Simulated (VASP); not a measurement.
A run of VASP 6.6.1:

Contents of INCAR:

```
SYSTEM = BaO
PREC = Accurate
ENCUT = 500
EDIFF = 1E-7
ISMEAR = 0
SIGMA = 0.02
LREAL = .False.
LASPH = .True.
NELM = 80
ALGO = Normal
ISIF = 2
LWAVE = .False.
LCHARG = .False.
GGA = PE
```

KPOINTS

```
Automatic mesh
0
Gamma
  4 4 4
  0 0 0
```

The input POSCAR:

```
BaO
1.0
    0.0000000000      2.7500000000      2.7500000000
    2.7500000000      0.0000000000      2.7500000000
    2.7500000000      2.7500000000      0.0000000000
Ba O
1 1
Direct
    0.0000000000      0.0000000000      0.0000000000
    0.5000000000      0.5000000000      0.5000000000
```

Potentials or basis: VASP PAW PBE potentials, release 64 (Ba_sv_GW, O_GW).

Launch:

```console
$ cat potpaw_PBE.64/Ba_sv_GW/POTCAR potpaw_PBE.64/O_GW/POTCAR > POTCAR
$ mpirun -np 1 vasp_std > vasp.out
```

Hardware: 1 thread of Intel(R) Xeon(R) Platinum 8175M CPU @ 2.50GHz (Skylake/Cascade Lake), on a shared host.

Q: How long does it take, and how much memory?

A: Wall time 14 s on 1 thread of Intel(R) Xeon(R) Platinum 8175M CPU @ 2.50GHz (Skylake/Cascade Lake), on a shared host, peak memory 0.15 GiB. Counts: scf iterations 15, k points 8.
